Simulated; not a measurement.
# BN: energy above lowest point and pressure against volume scale

Free energy against uniform scaling of the volume at fixed shape and fractions; periodic cell, basis, potentials, k mesh and filling as listed. The results are calculated, by an electronic-structure code.

The cell before it is scaled or strained (space group Fmm2, No. 42):
```
cell vectors (Å)
   0.0000     3.4953     2.1661
   1.2516     0.0000     2.1661
   1.2516     3.4953     0.0000
atoms (fractions of the cell vectors)
B   0.00005  0.00005  0.99995
N   0.66667  0.66667  0.33333
```

Settings of every row: functional PBEsol; dispersion none; potentials PAW; wave cutoff 500 eV; density cutoff 2000 eV; k mesh 10x10x10; k shift 0x0x0; occupations fixed; smearing width 0 eV; spin none.

Limits: a layered crystal: even scaling strains the bonds within the layers, so this curve is stiffer than the crystal under pressure; the cell comes from a prototype or a list of computed structures and needn't be the stable phase.

| row | volume scale | V (Å³/atom) | energy above lowest point (meV/atom) | pressure (GPa) |
| --- | --- | --- | --- | --- |
| 1 | 0.88 | 8.339 | 123.9 | 37.74 |
| 2 | 0.92 | 8.718 | 52.6 | 23.01 |
| 3 | 0.96 | 9.097 | 13.1 | 10.78 |
| 4 | 1 | 9.476 | 0 | 0.6 |
| 5 | 1.04 | 9.855 | ? | ? |
| 6 | 1.08 | 10.234 | 36.2 | -14.97 |
| 7 | 1.12 | 10.613 | 78.9 | -20.88 |

Question: what energy above lowest point and pressure should row 5 give?

Worked fit of energy above lowest point. Take u = (V_r/V)^(2/3) − 1 with V_r = 9.2865 Å³ an atom, which is twice the finite (Eulerian) strain; such expansions in the strain, on which the Birch-Murnaghan equation of state is built, carry the rest volume and the bulk modulus. The shown rows have u = 0.07438, 0.04301, 0.01384, -0.01338, -0.06272, -0.08517. Least squares give energy above lowest point = 3.53 + 475.1 × u + 15647 × u² − 3746 × u³ meV/atom; a parabola predicts inner rows, each left out in turn, worse (root mean square 0.56 against 0.029 meV/atom). All shown rows lie on it to the printed digit. Its lowest point lies at u = -0.0151, or V = 9.501 Å³ an atom, and the curvature there gives the bulk modulus at fixed shape and fractions, B = (4/9)(1 + u)² E″(u)/V = 230 GPa. Letting shape and atoms relax would as a rule lower it, by much in layered, chain or molecular crystals. The withheld row has u = -0.03884, so the fit gives 3.53 + 475.1 × (-0.03884) + 15647 × (-0.03884)² − 3746 × (-0.03884)³ = 8.9 meV/atom.

The calculation gave 8.9 meV/atom. The fit meets it to the printed digit.

Worked fit of pressure. Take u = (V_r/V)^(2/3) − 1 with V_r = 9.2865 Å³ an atom, which is twice the finite (Eulerian) strain; such expansions in the strain, on which the Birch-Murnaghan equation of state is built, carry the rest volume and the bulk modulus. The shown rows have u = 0.07438, 0.04301, 0.01384, -0.01338, -0.06272, -0.08517. Least squares give pressure = 5.459 + 373.61 × u + 785.8 × u² + 353 × u³ GPa; a parabola predicts inner rows, each left out in turn, worse (root mean square 0.053 against 0.0012 GPa). All shown rows lie on it to the printed digit. The pressure vanishes at u = -0.0151, or V = 9.501 Å³ an atom, and there the bulk modulus at fixed shape and fractions is B = −V dP/dV = (2/3)(1 + u) dP/du = 230 GPa. Letting shape and atoms relax would as a rule lower it, by much in layered, chain or molecular crystals. The withheld row has u = -0.03884, so the fit gives 5.459 + 373.61 × (-0.03884) + 785.8 × (-0.03884)² + 353 × (-0.03884)³ = -7.89 GPa.

The calculation gave -7.89 GPa. The fit meets it to the printed digit.

Time and hardware: 7 timed runs behind this (inputs of 2 atoms) needed 2.4 to 2.8 s of wall time each (median 2.7 s), on one thread of Arm Neoverse V2. The hosts were shared, and the program was a development build.
